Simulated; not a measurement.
Molecular dynamics on a 1×1×2 supercell (8 atoms) of SnS (Cmcm), relaxed with r2SCAN+rVV10. Forces come from r2SCAN: constant energy and volume (NVE), velocities drawn at 1000 K, steps of 2 fs. Computed, non-magnetic; the trajectory is short and the cell small, so nothing here is a converged average.

```yaml
crystal:
  lattice:
    - [2.0303195424, -5.7895544543, 0.0]
    - [2.0303195424, 5.7895544543, 0.0]
    - [0.0, 0.0, 8.1294164703]
  atoms:
    - { symbol: Sn, position: [0.874746023, 0.125253977, 0.125] }
    - { symbol: Sn, position: [0.125253977, 0.874746023, 0.375] }
    - { symbol: S, position: [0.6524406359, 0.3475593641, 0.125] }
    - { symbol: S, position: [0.3475593641, 0.6524406359, 0.375] }
    - { symbol: Sn, position: [0.874746023, 0.125253977, 0.625] }
    - { symbol: Sn, position: [0.125253977, 0.874746023, 0.875] }
    - { symbol: S, position: [0.6524406359, 0.3475593641, 0.625] }
    - { symbol: S, position: [0.3475593641, 0.6524406359, 0.875] }
kpoints:
  mp_grid: { grid: [4, 4, 2] }
hamiltonian:
  xc: r2scan
scf:
  occupations: { method: fermi_dirac, width: 0.086 }
md:
  ensemble: nve
  temperature: 1000
  timestep: 2.0
  n_steps: 30
  initial_velocities: maxwell_boltzmann
  seed: 4867
```

Run as `dft run input.yaml --threads 4 --pin off --max-ram 3686MiB --backend cpu --events-out ev --progress --plain --runs-dir out`. Wall time 5.7 min on 4 threads of Arm Neoverse N1, on a shared host; peak host memory 1.1 GiB.

```csv
step,t (fs),T (K),free energy F from step 0 (meV/atom),kinetic energy (meV/atom),largest force (eV/Å)
0,0,1000,0.0,113.1,0.06
1,2,998,0.3,112.9,0.12
2,4,990,1.2,112.0,0.21
3,6,976,2.7,110.4,0.30
4,8,958,4.8,108.3,0.39
5,10,934,7.4,105.7,0.46
6,12,907,10.6,102.6,0.54
7,14,876,14.1,99.1,0.62
8,16,842,17.9,95.2,0.72
9,18,806,22.0,91.2,0.82
10,20,769,26.2,87.0,0.91
11,22,731,30.4,82.7,1.00
12,24,694,34.7,78.5,1.08
13,26,658,38.7,74.4,1.15
14,28,624,42.6,70.5,1.21
15,30,592,46.2,67.0,1.26
16,32,563,49.4,63.7,1.29
17,34,538,52.3,60.9,1.32
18,36,517,54.7,58.4,1.33
19,38,499,56.7,56.4,1.33
20,40,485,58.3,54.9,1.32
21,42,475,59.5,53.7,1.31
22,44,468,60.2,52.9,1.28
23,46,464,60.6,52.5,1.25
24,48,463,60.8,52.4,1.22
25,50,464,60.7,52.5,1.20
26,52,466,60.4,52.7,1.17
27,54,469,60.1,53.1,1.15
28,56,473,59.7,53.5,1.14
29,58,476,59.3,53.9,1.14
30,60,479,58.9,54.2,1.16
```

The temperature starts at 1000 K, is lowest at step 24 (463 K, 48 fs) and ends at 479 K. The atoms start on their lattice sites with kinetic energy alone, so much of it first passes into potential energy. The conserved energy stays within 0.07 meV an atom. By the last step the atoms have moved 0.23 Å in the root mean square, the drift of the whole cell taken out, 0.35 Å at most.

Positions (Å) and forces (eV/Å) at step 30:
```
Sn   1.910  -4.235   0.917    -0.042  -0.451   0.075
Sn   2.221   4.241   3.228    -0.261   0.133  -0.696
S    2.021  -1.706   1.096    -0.377  -0.018   0.072
S    1.965   1.559   3.098     0.158   0.756  -0.246
Sn   2.194  -4.199   4.873    -0.477  -0.835   0.644
Sn   1.911   4.241   7.163     0.203   0.141   0.339
S    2.004  -1.673   5.161    -0.062  -0.087   0.011
S    1.703   1.641   7.193     0.859   0.362  -0.199
```
